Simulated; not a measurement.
Set up this calculation, as the native input.

* Task: relaxation of cell and atoms
* Functional: PBEsol
* Dispersion: D3(BJ)
* Potentials or basis: built-in PAW
* Cutoff: 420 eV (not typed: the program's choice for these potentials)
* k mesh: 8 × 8 × 8
* Occupations: fermi-dirac, width 0.05 eV
* Spin: collinear spin, ferromagnetic start
* Starting moments: [0.0, 7.0, 0.0, 0.0, 0.0] μB

Crystal: EuGe3Pt.

```xyz
5
Lattice="-2.2317 2.2317 5.0312 2.2317 -2.2317 5.0312 2.2317 2.2317 -5.0312" Properties=species:S:1:pos:R:3 pbc="T T T"
Pt    0.0000    0.0000    6.5156
Eu    0.0000    0.0000    0.0000
Ge    2.2317    0.0000    2.5849
Ge    0.0000    2.2317    2.5849
Ge    0.0000    0.0000    4.0703
```

These files were run (other wordings do the same):

input.yaml

```yaml
crystal:
  lattice:
    - [-2.23165, 2.23165, 5.03125]
    - [2.23165, -2.23165, 5.03125]
    - [2.23165, 2.23165, -5.03125]
  atoms:
    - { symbol: Pt, position: [0.64751, 0.64751, 0.0] }
    - { symbol: Eu, position: [0.0, 0.0, 0.0], spin: 7.0 }
    - { symbol: Ge, position: [0.25688, 0.75688, 0.5] }
    - { symbol: Ge, position: [0.75688, 0.25688, 0.5] }
    - { symbol: Ge, position: [0.4045, 0.4045, 0.0] }
hamiltonian:
  xc: pbesol
  pseudopotentials: { kind: paw }
  dispersion: d3bj
magnetization:
  spin_polarized: true
kpoints:
  mp_grid: { grid: [8, 8, 8] }
scf:
  occupations: { method: fermi_dirac, width: 0.05 }
output:
  forces: true
  stress: true
relax:
  f_tol: 0.01
  max_steps: 40
  cell: { stress_tol: 0.05 }
```

Potentials or basis: built-in PAW.

Command:

```sh
$ dft run input.yaml --threads 2 --pin off --max-ram 5632MiB --backend cpu --events-out ev --progress --plain --runs-dir out
```

Results of the run:

```
Relaxed volume                         : 18.92 Å³/atom
Relaxed cell                           : a = 5.819 Å, b = 5.819 Å, c = 5.819 Å, α = 135.76°, β = 135.76°, γ = 64.36°
Space group after relaxing (to 0.05 Å) : I4mm (No. 107)
Energy gained by relaxing              : 20.9 meV/atom
Ionic steps                            : 5
Pressure after relaxing                : 0.0 GPa
Net moment                             : 6.75 μB per cell
Absolute moment                        : 6.94 μB per cell
Site moments                           : Pt -0.02; Eu +6.70; Ge -0.02, -0.01 μB
```

Caveat: the plane-wave basis is chosen anew once the cell has moved, so the energies of steps on either side of that aren't comparable; without U or exact exchange the f levels are misplaced, which can close gaps and shift moments and volumes; the PAW data sets come from PBE, with cores solved anew for the run's functional, which leaves a small shift of forces and pressure.

It took 87 s on 2 threads of Intel(R) Xeon(R) 6975P-C (Granite Rapids), with other jobs on the host, peak memory 0.8 GiB.
